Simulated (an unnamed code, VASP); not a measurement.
**Two plane-wave programs on ScAl**

File INCAR:

```
SYSTEM = ScAl
PREC = Accurate
ENCUT = 600
EDIFF = 1E-7
ISMEAR = -1
SIGMA = 0.05
LREAL = .FALSE.
LASPH = .TRUE.
NELM = 60
ALGO = Normal
ISIF = 3
LWAVE = .FALSE.
LCHARG = .FALSE.
GGA = PE
IBRION = 2
NSW = 60
EDIFFG = -0.02
```

Contents of KPOINTS:

```
regular mesh
0
G
  8 8 8
  0 0 0
```

Contents of POSCAR:

```
ScAl
1.0
    3.3703489700      0.0000000000      0.0000000000
    0.0000000000      3.3703489700      0.0000000000
    0.0000000000      0.0000000000      3.3703489700
Sc Al
1 1
Direct
    0.5000000000      0.5000000000      0.5000000000
    0.0000000000      0.0000000000      0.0000000000
```

input.yaml

```yaml
crystal:
  lattice:
    - [3.37034897, 0.0, 0.0]
    - [0.0, 3.37034897, 0.0]
    - [0.0, 0.0, 3.37034897]
  atoms:
    - { symbol: Sc, position: [0.5, 0.5, 0.5] }
    - { symbol: Al, position: [0.0, 0.0, 0.0] }
hamiltonian:
  xc: pbe
  pseudopotentials: { kind: paw }
kpoints:
  mp_grid: { grid: [8, 8, 8] }
scf:
  occupations: { method: fermi_dirac, width: 0.05 }
output:
  forces: true
  stress: true
  eigenvalues: true
relax:
  f_tol: 0.01
  max_steps: 40
  cell: { stress_tol: 0.05 }
```

The cell comes from a database or a generator and needn't be the stable form of this composition.

Alike in both runs: task relaxation of cell and atoms; functional PBE; k mesh 8 × 8 × 8; occupations fermi-dirac, width 0.05 eV; no spin polarisation.

|  | VASP | unnamed code |
| --- | --- | --- |
| version | VASP 6.6.1 | unnamed code |
| potentials or method | VASP PAW PBE potentials, release 64 (Sc_sv, Al) | unnamed-code PAW |
| plane-wave cutoff (eV) | 600 | 420 |
| valence electrons in the cell | 14 | 14 |

The unnamed code gave:

| Property | Result |
| --- | --- |
| gap on the k mesh at the Fermi level, each at its own relaxed structure (eV) | none |
| relaxed volume (Å³/atom) | 19.29 |
| relaxed cell length with the largest relative difference (Å) | 3.379 |

Estimate VASP's values.

gap on the k mesh at the Fermi level, each at its own relaxed structure (eV): none; relaxed volume (Å³/atom): 19.31; relaxed cell length with the largest relative difference (Å): 3.380.

A gap of «none» marks a metal or a gap that the smearing closes.

Caveats: the plane-wave basis is chosen anew once the cell has moved, so the energies of steps on either side of that aren't comparable (unnamed code).

Run times:

|  | VASP | unnamed code |
| --- | --- | --- |
| wall time | not given | 2.7 s |
| run on | 1 core | 2 threads |
| processor | Intel Xeon Platinum 8488C (Sapphire Rapids) | Arm Neoverse V1 |
| launch command | `mpirun -np 1 vasp_std > vasp.out` | `dft run input.yaml --threads 2 --pin off --max-ram 5632MiB --backend cpu --events-out ev --progress --plain --runs-dir out` |

Each run was timed once on a host shared with other jobs, which can slow it. The unnamed code's time covers its whole relaxation, of 4 steps. The unnamed code was a development build.
